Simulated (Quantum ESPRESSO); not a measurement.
# ZrSeS under changes of volume

One of the cells (25.311 Å³/atom); the others are scaled copies at fixed shape and fractional positions:

```
Zr Se S
1.0
     3.75002    0.00000    0.00000
    -1.87501    3.24762    0.00000
     0.00000    0.00000    6.23482
Zr Se S
1 1 1
Direct
  0.00000 0.00000 0.01251
  0.66667 0.33333 0.75338
  0.33333 0.66667 0.23411
```

The cell comes from a database or a generator and needn't be the stable form of this composition.

```yaml
Program: Quantum ESPRESSO 7.5
Functional: r2SCAN
Potentials_or_basis: SG15 PBE 1.2
Cutoff: 952 eV
Density_cutoff: 3810 eV
k_mesh: 7 × 7 × 4
Occupations: fermi-dirac, width 0.05 eV
Spin: no spin polarisation
```

```csv
volume (Å³/atom),energy over the lowest point (meV/atom),pressure (GPa),gap on the mesh (eV),largest force (eV/Å)
23.792,28.43,6.1,0.96,0.802
24.298,12.50,3.9,0.99,0.526
24.804,?,?,?,?
25.311,0.00,0.1,1.05,0.038
25.817,2.20,-1.5,1.07,0.225
26.323,9.33,-3.0,1.09,0.427
26.829,20.91,-4.4,1.11,0.615
```

What does the run at 24.804 Å³/atom give?

Energy over the lowest point 3.24 meV/atom; pressure 1.9 GPa; gap on the mesh 1.02 eV; largest force 0.269 eV/Å.

Worked out: A Birch-Murnaghan fit of order 3 (a polynomial in V^(-2/3)) to the other rows has its minimum at 25.35 Å³/atom with B0 = V·E''(V) = 86 GPa and B' = 4.0 at fixed shape and positions, which overstates the stiffness. It gives 3.24 meV/atom at 24.804 Å³/atom, against the run's 3.24, and -dE/dV = 1.9 GPa, against 1.9. A straight line through the other rows of the gap, of slope 1.26 eV per unit of ln V, gives 1.02 eV, against the run's 1.02.

Energies are extrapolated to zero smearing.

Caveats: the potentials were made for another functional, which shifts forces and pressure; an odd mesh through Γ misses points on the zone boundary, where band edges often lie. Spin-orbit coupling on Se, Zr is left out.

Cost: 7 timed runs behind this (r2SCAN single point; inputs of 3 atoms) took 5.2 to 5.3 min of wall time each (median 5.2 min), on 2 MPI ranks of Arm Neoverse V2. Launch command: `OMP_NUM_THREADS=1 mpirun -n 2 pw.x -nk 2 -in pw.in > pw.out`. The hosts were shared with other jobs, which can slow a run.
